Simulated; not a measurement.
Al2Ru: ideal shear of a crystal plane

All numbers below come from DFT PBEsol, scalar-relativistic, plane waves, PAW. Cutoff 420 eV, Γ-centred 15×15×3 k-points, Gaussian smearing of 0.15 eV. No spin polarisation. Energies are free energies at this smearing, counted from the undisturbed cell; pressure is positive in compression.

The starting cell (relaxed at this level; it needn't be the usual structure):

```
Al Ru
1.0
    -3.12136    0.00000    0.00000
     0.00000   -3.12136    0.00000
     0.00000    0.00000   16.84621
Al Ru
8 4
Direct
  0.50000 0.50000 0.36929
  0.00000 0.00000 0.11929
  0.50000 0.50000 0.86929
  0.00000 0.00000 0.61929
  0.00000 0.00000 0.96021
  0.50000 0.50000 0.71021
  0.00000 0.00000 0.46021
  0.50000 0.50000 0.21021
  0.00000 0.00000 0.28975
  0.50000 0.50000 0.03975
  0.00000 0.00000 0.78975
  0.50000 0.50000 0.53975
```

The cut lies on the cell's a–b face, a (0 0 1) plane (indices in the standard cell, whose axes needn't be the Cartesian ones shown) of area 9.74 Å², between layers 1.34 Å apart. Vector c is tilted by f times 1·a + 0·b (length 3.121 Å) with the atoms' Cartesian places fixed: one unrelaxed fault a cell. The traction is dγ/du, the slope of γ against the slip u in Å. Some rows repeat others by symmetry and weren't run.

| f | γ (mJ/m²) | traction (GPa) |
| --- | --- | --- |
| 0.0000 | 0 | 0.0 |
| 0.1000 | 429 | 27.2 |
| 0.2000 | 1647 | 49.4 |
| 0.3000 | 3359 | 56.8 |
| 0.4000 | 4928 | 39.2 |
| 0.5000 | 5575 | 0.0 |
| 0.6000 | 4928 | -39.2 |
| 0.7000 | 3359 | -56.8 |
| 0.8000 | 1647 | -49.4 |
| 0.9000 | 429 | -27.2 |

Problem. Read off the first barrier and the stress needed to climb it, and compare with Frenkel's sinusoid.

Solution. The first sampled maximum lies at f = 0.500, a slip of 1.56 Å, with γ ≈ 5575 mJ/m², which stands in for the unstable fault energy γ_us, and the steepest sampled slope before it is 56.8 GPa. A sinusoid γ = γ_us sin²(πu/λ) with its maximum there has λ = 3.12 Å and a largest slope πγ_us/λ = 56.1 GPa (1 mJ/m² per Å = 0.01 GPa).

Problem. Is there a metastable fault on this line?

Solution. Apart from points where γ returns to about zero, no local minimum shows among the samples, so at this sampling the line offers no fault for a dislocation to split on; a fault can still lie off the line.

The cut is rigid; relaxing the faces lowers these energies and usually the stresses.

In a metal these slopes depend on the k mesh and the smearing.

Cost: 6 runs of about 9.4 core-minutes in all, on Intel Xeon Platinum 8488C (Sapphire Rapids) (shared hosts).